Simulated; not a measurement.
# ZrO2: field gradients as cell or settings change

More tests of how the quadrupolar parameters of ZrO2 respond to changes of cell, atoms or settings. The cell is a measured structure from the Crystallography Open Database (COD). Planned: ions relaxed at fixed cell; a check of xc; functional r2SCAN at the relaxed positions; a check of xc_grid.

Program: an electronic-structure code. Level of theory: DFT, PBE, plane-wave PAW, default files, scalar-relativistic, frozen cores, as far as a step names no other. These are calculated values, not measurements.

## 1. The system as given

The structure is monoclinic, space group P2_1/c (No. 14). The conventional cell has a = 5.142 Å, b = 5.209 Å, c = 5.310 Å, α = 90.00°, β = 99.17°, γ = 90.00°. Zr (site symmetry 1) is surrounded by 7 O at 2.05 to 2.26 Å. Around O (site symmetry 1) lie 3 Zr at 2.05 to 2.16 Å. O (site symmetry 1) is surrounded by 4 Zr at 2.14 to 2.26 Å.

Structure file:

```cif
data_structure
_symmetry_space_group_name_H-M 'P2_1/c'
_symmetry_Int_Tables_number 14
_cell_length_a 5.1420
_cell_length_b 5.2087
_cell_length_c 5.3099
_cell_angle_alpha 90.000
_cell_angle_beta 99.173
_cell_angle_gamma 90.000
_cell_volume 140.40
loop_
_atom_site_label
_atom_site_type_symbol
_atom_site_symmetry_multiplicity
_atom_site_Wyckoff_symbol
_atom_site_fract_x
_atom_site_fract_y
_atom_site_fract_z
_atom_site_occupancy
Zr1 Zr 4 e 0.27510 0.03860 0.20900 1
O1 O 4 e 0.07340 0.33540 0.34210 1
O2 O 4 e 0.45060 0.75810 0.47950 1
```

The earlier run gave: gap on the mesh 3.74 eV, largest force 0.281 eV/Å, pressure 5.5 GPa.

Site by site (atoms counted from 1):

| site | atoms | first shell | V_zz (10²¹ V/m²) | η | C_Q (MHz) |
| --- | --- | --- | --- | --- | --- |
| Zr | 1, 2, 3, 4 | 7 O at 2.05–2.26 Å | 5.59 | 0.26 | -23.8 (⁹¹Zr) |
| O5 | 5, 6, 7, 8 | 3 Zr at 2.05–2.16 Å | 1.21 | 0.47 | -0.751 (¹⁷O) |
| O9 | 9, 10, 11, 12 | 4 Zr at 2.14–2.26 Å | 1.11 | 0.59 | -0.687 (¹⁷O) |

C_Q = eQV_zz/h, which is 24.18 MHz for Q = 1 b and V_zz = 10²¹ V/m²; η = (V_xx − V_yy)/V_zz. Quadrupole moments are those of Pyykkö's year-2017 table.

## 2. Ions relaxed at fixed cell

The input, input.yaml:

```yaml
crystal:
  lattice:
    - [5.14204, 0.0, 0.0]
    - [0.0, 5.20869, 0.0]
    - [-0.8464447908, 0.0, 5.241990369]
  atoms:
    - { symbol: Zr, position: [0.2751, 0.0386, 0.209] }
    - { symbol: Zr, position: [0.7249, 0.5386, 0.291] }
    - { symbol: Zr, position: [0.7249, 0.9614, 0.791] }
    - { symbol: Zr, position: [0.2751, 0.4614, 0.709] }
    - { symbol: O, position: [0.0734, 0.3354, 0.3421] }
    - { symbol: O, position: [0.9266, 0.8354, 0.1579] }
    - { symbol: O, position: [0.9266, 0.6646, 0.6579] }
    - { symbol: O, position: [0.0734, 0.1646, 0.8421] }
    - { symbol: O, position: [0.4506, 0.7581, 0.4795] }
    - { symbol: O, position: [0.5494, 0.2581, 0.0205] }
    - { symbol: O, position: [0.5494, 0.2419, 0.5205] }
    - { symbol: O, position: [0.4506, 0.7419, 0.9795] }
kpoints:
  mp_grid: { grid: [6, 6, 6] }
scf:
  occupations: { method: fermi_dirac, width: 0.02 }
hamiltonian:
  xc: pbe
  pseudopotentials: { kind: paw, frozen_core: stored }
output:
  forces: true
  stress: true
  populations: true
  efg: { quadrupole_moments_barn: { Zr: -0.176, O: -0.02558 } }
  write_density: true
  write_potential: true
  elf: true
  volumetric_format: npy
relax:
  f_tol: 0.02
  max_steps: 60
```

The run is started by

```sh
> dft run input.yaml --threads 4 --pin off --max-ram 8192MiB --backend cpu --events-out ev --progress --plain --runs-dir out
```

The log of the run:

```text
Warning: output.stress: scf.convergence.dr2_threshold = 1e-7 eV (the SCF's general default) is looser than the 1.2e-9 eV advised for a printed stress (1e-10 eV for each atom of the cell: 12). What an SCF threshold leaves in a stress goes as its square root, and in the free energy as the threshold itself, and one threshold admits the most on a small cell: of the crystals measured, under no hybrid functional and no lock of the moments, on runs that ended without the residual-converged pass, on stresses that held no estimate of that error, the worst erred by over 100 MPa in a component at 1e-7 eV an atom and by under 5 at 1e-10. Every solve of this run answers to scf.convergence.dr2_threshold, and the tensor of one is reported: a single SCF on the reported geometry and on this run's grids (its basis.xc_grid and basis.ecutrho_ratio typed), with scf.convergence.dr2_threshold at 1.2e-9 eV or tighter, prints it and tightens no other solve. Else set scf.convergence.dr2_threshold to 1.2e-9 eV or tighter. The threshold is an SCF's pass mark: one that does not reach it within its budget of iterations ends unconverged, or closes short of it on a stop that the run arms, and scf.convergence.dr2_threshold's page says what that costs each kind of run
Warning: RAYON_NUM_THREADS=4 ignored (pool sized by the plan → 4); use --threads N
Zr: output.efg is read without spin–orbit coupling, which moves field gradients at and beside such atoms by some per cent and up to a factor of two; PAW files take it under magnetization.noncollinear and magnetization.spin_orbit
Engine: dft, x86_64-unknown-linux-gnu
Pseudopotentials: kind: paw
Pseudopotential: Zr, paw, valence charge 12, recommended cutoff 420 eV (normal), Zr.paw
Pseudopotential: O, paw, valence charge 6, recommended cutoff 420 eV (normal), O.paw
Functional definition: PBE
  parameter kappa = 0.804
  parameter beta = 0.06672455060314922
  exchange = pbe_x(kappa = kappa, mu = beta*pi^2/3)
  correlation = pbe_c(beta = beta)
Crystal: 12 atoms, lattice volume = 140.398 Å³
Basis set: ecut = 420 eV, 2747 PW (Γ), exchange–correlation on 72×72×72 points (8 copies of the dense FFT grid, shifted against one another)
Bands: 60, of which v1, the nominal top of the filled ones, is band 48 counted from 1 (47 counted from 0)
Symmetry: 4 space group operations
Space group: P21/c (ITA 14), of the structure as read, at distance tolerance 5.2e-5 Å
k-points: 80 of 216
Non-local potential: Zr, projectors of the file, l = 0: 3, l = 1: 2, l = 2: 2, l = 3: 2
Non-local potential: O, projectors of the file, l = 0: 2, l = 1: 2, l = 2: 1
PAW form: soft (Blöchl's): semilocal exchange-correlation on the pseudo side does not see the compensation charge
PAW one-centre angular grid: Zr, 590 points (default); XC on 64 Gauss nodes
PAW one-centre angular grid: O, 110 points (default); XC on 64 Gauss nodes
Initial density: superposition of atomic densities (neutral atoms: chi_scale 0, normalization atom), corrected by the library's trained network
Initial wavefunctions: pseudopotential atomic-orbital guess
Functional: x = pbe(κ = 0.804, μ = 0.2195149727645171), c = pbe(β = 0.06672455060314922)
SCF iter   1: F=—  HF=-21296.053478 eV  |F-HF|=—  |Δ(HF+E_count)|=         —  Δρ=3.55e-3  dr2=6.17e-3  ethr=1.77e-3  ⟨swp⟩=5.2  Hψ=17918  notcnv=0  defer=21
preconditioner: auto → Resta (q_TF=auto, 2.561 Å⁻¹)  ε∞=4.1  [insulator: Δε(μ)=3.750 eV  Ē_g=16.720 eV  σ=0.020 eV  W_gap=1.00  n_scr=34 (ndim 8)  ℏωp=29.4 eV  f_vac=0.026  D(μ)=0.00/eV (n_scr^D=0)  ε∞_Penn≈4.1]
SCF iter   2: F=—  HF=-21296.053826 eV  |F-HF|=—  |Δ(HF+E_count)|=   3.49e-4  Δρ=1.85e-3  dr2=1.23e-3  ethr=6.43e-6  ⟨swp⟩=2.0  Hψ=9852  notcnv=0  defer=464
SCF iter   3: F=—  HF=-21296.054715 eV  |F-HF|=—  |Δ(HF+E_count)|=   8.88e-4  Δρ=7.73e-4  dr2=3.25e-4  ethr=1.28e-6  ⟨swp⟩=2.0  Hψ=6221  notcnv=0  defer=464
SCF iter   4: F=—  HF=-21296.054982 eV  |F-HF|=—  |Δ(HF+E_count)|=   2.68e-4  Δρ=9.37e-5  dr2=7.72e-6  ethr=3.38e-7  ⟨swp⟩=2.3  Hψ=7243  notcnv=0  defer=464
iter 5 did not close the SCF: its close was put off for the readings that it lacked (scf_convergence_deferred on its scf_iter line)
SCF iter   5: F=-21296.054989 eV  HF=-21296.054991 eV  |F-HF|=2.27e-6  |Δ(HF+E_count)|=   8.72e-6  Δρ=5.68e-5  dr2=3.57e-6  ethr=8.04e-9  ⟨swp⟩=2.0  Hψ=7576  notcnv=0  defer=464
SCF iter   6: F=-21296.054991 eV  HF=-21296.054991 eV  |F-HF|=2.15e-8  |Δ(HF+E_count)|=   2.30e-7  Δρ=1.60e-5  dr2=3.53e-7  ethr=3.72e-9  ⟨swp⟩=7.0  Hψ=32057  notcnv=0
SCF 1 converged in 6 iterations: F = -21296.054991 eV  dr2 = 3.53e-7
relax step   1: F+E_penalty+E_count = -21296.05499094 eV  Δ(F+E_penalty+E_count) = +0.000e0 eV  max|allowed force component| = 2.412e-1 eV/Å  Δτ_max = 0.0000 Å  (6 SCF iters, dr2 threshold 1.00e-5 eV, accepted)
[... 11 lines left out ...]
relax step   2: F+E_penalty+E_count = -21296.05931910 eV  Δ(F+E_penalty+E_count) = -4.328e-3 eV  max|allowed force component| = 2.271e-1 eV/Å  Δτ_max = 0.0326 Å  (6 SCF iters, dr2 threshold 3.64e-6 eV, accepted)
[... 7 lines left out ...]
relax step   3: F+E_penalty+E_count = -21296.07504577 eV  Δ(F+E_penalty+E_count) = -1.573e-2 eV  max|allowed force component| = 3.863e-2 eV/Å  Δτ_max = 0.0163 Å  (5 SCF iters, dr2 threshold 3.22e-6 eV, accepted)
[... 9 lines left out ...]
relax step   4: F+E_penalty+E_count = -21296.07570868 eV  Δ(F+E_penalty+E_count) = -6.629e-4 eV  max|allowed force component| = 1.308e-2 eV/Å  Δτ_max = 0.0144 Å  (7 SCF iters, accepted)
NSCF: frozen V_eff on 80 k-points
the band table was solved once a step of the walk had ended and its energy, with any forces and stress, was formed, with the checks that follow a solve (22156 applications of the Hamiltonian). They found nothing against the state; the energy, forces and stress were not computed again (output.eigenvalues in the input reference)
SCF converged after 7 iterations
Free energy (F): -21296.075709 eV
Harris-Foulkes:  -21296.075709 eV  (|F-HF|=6.66e-9)
Internal energy: -21296.075709 eV  (E = F + TS)
E sigma→0 (E₀):  -21296.075709 eV
Fermi energy:    12.375624 eV
--- Per-component energies (eV) ---
  E_band       = -359.136343
  E_kinetic    = 2751.897107
  E_local      = -5063.190084  (includes V_loc(G=0)·N_el)
  E_nonlocal   = 685.775261
  E_hartree    = 1698.832188
  E_xc         = -1247.513401
  E_vxc        = -1530.742409  (∫ρ·V_xc dr)
  E_paw        = -13076.015559  (= ΣΔE_a)
  E_vpaw       = -600.562029  (= ΣTr[D̂ρ^β])
  E_aug_tail   = 0.019962  (compensation charges beyond the density's cutoff)
  E_ewald      = -7045.881183
  E_smearing   = -0.000000  (= −TS)
  E_closure    = -0.000000  (closes the sum)
  Σ components = -21296.075709   (vs F -21296.075709, Δ=0.00e0)
--- Forces (eV/Å), atoms counted from 1 ---
  atom   1  Zr    -0.00805349    -0.01308223    -0.00782089
  atom   2  Zr     0.00805349    -0.01308223     0.00782089
  atom   3  Zr     0.00805349     0.01308223     0.00782089
  atom   4  Zr    -0.00805349     0.01308223    -0.00782089
  atom   5  O     -0.00697860    -0.00051419    -0.00207011
  atom   6  O      0.00697860    -0.00051419     0.00207011
  atom   7  O      0.00697860     0.00051419     0.00207011
  atom   8  O     -0.00697860     0.00051419    -0.00207011
  atom   9  O     -0.00944803    -0.00572069     0.00299021
  atom  10  O      0.00944803    -0.00572069    -0.00299021
  atom  11  O      0.00944803     0.00572069    -0.00299021
  atom  12  O     -0.00944803     0.00572069     0.00299021
  max |Σ_I F_I| component: 6.94e-18 eV/Å
--- Stress (GPa, compression-positive) ---
        4.510139       0.000000      -0.334552
        0.000000       5.886238       0.000000
       -0.334553       0.000000       4.530096
  P = ⅓ Tr σ = 4.9755 GPa (49.755 kbar)
--- PAW observables at the nuclei: V_zz in 10²¹ V/m², potentials from the cell's mean, atoms counted from 1 ---
  atom   1  Zr V_zz =    +5.582496   η = 0.1278   by run symmetry: allowed   C_q = -23.7572 MHz
            electrostatic potential = -5925.526974 V   contact ρ = none
  atom   2  Zr V_zz =    +5.582496   η = 0.1278   by run symmetry: allowed   C_q = -23.7572 MHz
            electrostatic potential = -5925.526974 V   contact ρ = none
  atom   3  Zr V_zz =    +5.582496   η = 0.1278   by run symmetry: allowed   C_q = -23.7572 MHz
            electrostatic potential = -5925.526974 V   contact ρ = none
  atom   4  Zr V_zz =    +5.582496   η = 0.1278   by run symmetry: allowed   C_q = -23.7572 MHz
            electrostatic potential = -5925.526974 V   contact ρ = none
  atom   5  O  V_zz =    +1.109926   η = 0.8387   by run symmetry: allowed   C_q = -0.6865 MHz
            electrostatic potential = -627.899048 V   contact ρ = none
  atom   6  O  V_zz =    +1.109926   η = 0.8387   by run symmetry: allowed   C_q = -0.6865 MHz
            electrostatic potential = -627.899048 V   contact ρ = none
  atom   7  O  V_zz =    +1.109926   η = 0.8387   by run symmetry: allowed   C_q = -0.6865 MHz
            electrostatic potential = -627.899048 V   contact ρ = none
  atom   8  O  V_zz =    +1.109926   η = 0.8387   by run symmetry: allowed   C_q = -0.6865 MHz
            electrostatic potential = -627.899048 V   contact ρ = none
  atom   9  O  V_zz =    +1.131530   η = 0.8241   by run symmetry: allowed   C_q = -0.6999 MHz
            electrostatic potential = -627.426630 V   contact ρ = none
  atom  10  O  V_zz =    +1.131530   η = 0.8241   by run symmetry: allowed   C_q = -0.6999 MHz
            electrostatic potential = -627.426630 V   contact ρ = none
  atom  11  O  V_zz =    +1.131530   η = 0.8241   by run symmetry: allowed   C_q = -0.6999 MHz
            electrostatic potential = -627.426630 V   contact ρ = none
  atom  12  O  V_zz =    +1.131530   η = 0.8241   by run symmetry: allowed   C_q = -0.6999 MHz
            electrostatic potential = -627.426630 V   contact ρ = none
--- Band table (eV; the first three rows and the last of 80) ---
  k-point 0: bands = ["-36.9607", "-36.8969", "-36.8902", "-36.8890", "-15.6116", "-15.5560", "-15.5458", "-15.2083", "-15.1175", "-15.0670", "-15.0020", "-14.9708", "-14.9327", "-14.9017", "-14.8570", "-14.7784", "-7.0612", "-6.0879", "-5.9047", "-5.8143", "-5.2831", "-5.1905", "-4.9547", "-4.8582", "5.5398", "5.5583", "6.0338", "6.1669", "6.1787", "6.5314", "7.3288", "7.4597", "7.7197", "7.9227", "8.0202", "8.1120", "8.6616", "8.7243", "8.7522", "8.7990", "8.9282", "9.3914", "9.4318", "9.7294", "9.8957", "10.0965", "10.3401", "10.5395", "14.5507", "14.9688", "15.2457", "15.5016", "15.5632", "16.0099", "16.1964", "16.3909", "16.4171", "16.9815", "17.1350", "17.1952"]
[... 3 lines left out ...]
--- Relaxed structure (4 steps of the walk, 4 accepted, 0 SCFs on fresh bases) ---
  F+E_penalty+E_count = -21296.07570868 eV   max|allowed force component| = 1.308e-2 eV/Å
  atoms:
    - { symbol: Zr, position: [0.27681056652120667, 0.04230332731938397, 0.20979673676860025] }
    - { symbol: Zr, position: [0.7231894334787934, 0.5423033273193838, 0.2902032632313998] }
    - { symbol: Zr, position: [0.7231894334787934, 0.9576966726806161, 0.7902032632313999] }
    - { symbol: Zr, position: [0.2768105665212066, 0.45769667268061603, 0.7097967367686002] }
    - { symbol: O, position: [0.07192268491270842, 0.33892482584909284, 0.3392014913312185] }
    - { symbol: O, position: [0.9280773150872915, 0.8389248258490928, 0.16079850866878156] }
    - { symbol: O, position: [0.9280773150872916, 0.661075174150907, 0.6607985086687816] }
    - { symbol: O, position: [0.0719226849127084, 0.1610751741509071, 0.8392014913312182] }
    - { symbol: O, position: [0.44790427089182044, 0.7580573692952507, 0.4794765843461033] }
    - { symbol: O, position: [0.5520957291081794, 0.2580573692952508, 0.020523415653896707] }
    - { symbol: O, position: [0.5520957291081795, 0.2419426307047492, 0.5205234156538967] }
    - { symbol: O, position: [0.4479042708918205, 0.7419426307047492, 0.9794765843461034] }
--- Löwdin populations: 12 sites ---
  site symbol       q [e]
     0     Zr     10.5649
     1     Zr     10.5649
     2     Zr     10.5649
     3     Zr     10.5649
     4      O      6.6439
     5      O      6.6439
     6      O      6.6439
     7      O      6.6439
     8      O      6.6909
     9      O      6.6909
    10      O      6.6909
    11      O      6.6909
  spilling = 0.004177 (of n_electrons = 96.000000)
```

Wall time 14 s (4 threads of AMD EPYC 9R45 (Zen 5), shared host); peak memory 0.98 GiB.

Relaxation path:

```tsv
step	energy change (eV)	largest force component (eV/Å)
1	0.0000	0.241
2	-0.0043	0.227
3	-0.0201	0.039
4	-0.0207	0.013
```

Atom 8 and its like (O) moved farthest, 0.024 Å; the mean move was 0.020 Å.

State: gap on the mesh 3.66 eV, largest force 0.017 eV/Å, pressure 5.0 GPa.

Against step 1 (V_zz in 10²¹ V/m²):

```tsv
site	atoms	V_zz, step 1	V_zz, step 2	η, step 1	η, step 2
Zr	1, 2, 3, …	5.59	5.58	0.26	0.13
O5	5, 6, 7, …	1.21	1.11	0.47	0.84
O9	9, 10, 11, …	1.11	1.13	0.59	0.82
```

Like atoms gathered into sites:

| site | atoms | first shell | V_zz (10²¹ V/m²) | η | C_Q (MHz) |
| --- | --- | --- | --- | --- | --- |
| Zr | 1, 2, 3, 4 | 7 O at 2.05–2.25 Å | 5.58 | 0.13 | -23.8 (⁹¹Zr) |
| O5 | 5, 6, 7, 8 | 3 Zr at 2.05–2.17 Å | 1.11 | 0.84 | -0.687 (¹⁷O) |
| O9 | 9, 10, 11, 12 | 4 Zr at 2.15–2.25 Å | 1.13 | 0.82 | -0.700 (¹⁷O) |

Direction of the V_zz axis (Cartesian unit vector):

```tsv
site	atom	x	y	z
Zr	1	-0.46	0.04	0.89
O5	5	-0.50	0.64	0.58
O9	9	0.77	0.45	-0.45
```

The sizes of the gradients above 0.15 moved by 1.9 % in the median, 9 % at the site that moves most (small gradients counted from 0.15; O5, 1.21 to 1.11). With rigid cores the core electrons don't respond to the crystal's field.

Density in a lattice plane of the grid's cell (edges 5.14 and 5.31 Å, at 0.242 of the third edge), which holds O.

Ten even steps from '0' (0.05 e/Å³) to '9' (7.03 e/Å³):
```
011110000013565310000000
133310000001221100000000
355421000000000000000001
244311000000000000000001
122110000000000000000000
000000000000000000000000
000000000000111100000000
000000000001355310000000
000000000013799621000000
000000000014898520000000
001100000013565310000000
122210000001221100000000
234310000000000000000001
233210000000000000000001
111110000000000000000000
000000000000000000000000
000000000000111100000000
000000000001355310000000
000000000013798621000000
000000000014899520000000
```
Columns run along the first of these edges and rows up along the second, over one cell in 24 and 20 even steps from the bottom left corner. Atoms in the plane (fractional): O at (0.55, 0.02), O at (0.55, 0.52).

ELF in the same plane.

Ten even steps from ' ' (0.03) to '@' (0.82):
```
%%@@@@@@%%**--..::**@@@@@@%%@@@@@@##--    ..==##
@@@@@@@@@@##==....--##@@@@@@@@%%**--..    --##@@
@@@@@@@@@@##--..  ..--**####**==::      ..++%%@@
@@@@@@@@%%++::..    ....::::..          ..++%%@@
@@@@@@%%**--....        ..........      ..==##@@
%%%%##++--........  ..::==++****==--..    ::++##
====--::..        ..==##@@@@@@@@%%**--..    ..--
                ..==##@@@@@@@@@@@@%%++::        
  ........      ::**@@@@##++**%%@@@@**::        
==++****++--..  --##@@@@##==**@@@@@@**::    ..::
%%@@@@@@%%++::..::**@@@@@@%%@@@@@@##--..  ..--**
@@@@@@@@@@**--....==##@@@@@@@@@@##==..    --**%%
@@@@@@@@@@**::    ..--**####**==::..    ..==##@@
@@@@@@@@##==::..      ..::....          ..==%%@@
@@@@@@##++--::::..        ........      ..--**%%
####**==::::::::......::==++****++--..    ..==**
----::..............--**@@@@@@@@%%##--..    ..::
                ..--##@@@@@@@@@@@@%%++::        
....::::..      ::**@@@@%%++**%%@@@@**::        
++**####++--..  ::**@@@@##==**@@@@@@++::    ..--
```
Columns run along the first of these edges and rows up along the second, over one cell in 24 and 20 even steps from the bottom left corner. Atoms in the plane (fractional): O at (0.55, 0.02), O at (0.55, 0.52).

Both are smooth fields of the valence electrons: close to the nuclei they are not physical.

The highest ELF values outside the cores: 0.84 in the shell around O, 0.6 Å from O.

[end of part 1 of 4]
